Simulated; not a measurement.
# TiAs under changes of volume

One of the cells (17.663 Å³/atom); the others are scaled copies at fixed shape and fractional positions:

```xyz
4
Lattice="3.6802 0.0000 0.0000 -1.8401 3.1871 0.0000 0.0000 0.0000 6.0237" Properties=species:S:1:pos:R:3 pbc="T T T"
As    0.0000    2.1248    1.5059
As    1.8401    1.0624    4.5178
Ti    0.0000    0.0000    0.0000
Ti    0.0000    0.0000    3.0118
```

The cell is a database's computed one.

```yaml
Program: an electronic-structure code
Functional: r2SCAN
Potentials_or_basis: built-in PAW
Cutoff: "500 eV (not typed: the program's choice for these potentials)"
k_mesh: 8 × 8 × 5
Occupations: fermi-dirac, width 0.05 eV
Spin: no spin polarisation
```

```tsv
volume (Å³/atom)	energy over the lowest point (meV/atom)	pressure (GPa)
16.603	?	?
16.957	11.20	5.5
17.310	2.52	2.5
17.663	0.00	-0.1
18.017	3.03	-2.5
18.370	11.06	-4.7
18.723	23.60	-6.6
```

What does the run at 16.603 Å³/atom give?

Energy over the lowest point 26.71 meV/atom; pressure 8.7 GPa.

Worked out: A Birch-Murnaghan fit of order 3 (a polynomial in V^(-2/3)) to the other rows has its minimum at 17.64 Å³/atom with B0 = V·E''(V) = 126 GPa and B' = 4.2 at fixed shape and positions, which overstates the stiffness. It gives 26.76 meV/atom at 16.603 Å³/atom, against the run's 26.71, and -dE/dV = 8.7 GPa, against 8.7.

Energies are extrapolated to zero smearing.

Caveats: the PAW data sets come from PBE, with cores solved anew for the run's functional, which leaves a small shift of forces and pressure.

Time and hardware: 7 timed runs behind this (r2SCAN single point; inputs of 4 atoms) needed 4.7 to 8.7 s of wall time each (median 6.9 s), on 2 threads of Intel Xeon at 2.7 GHz. Launch command: `dft run input.yaml --threads 2 --pin off --max-ram 5632MiB --backend cpu --events-out ev --progress --plain --runs-dir out`. The hosts were shared, and the program was a development build.
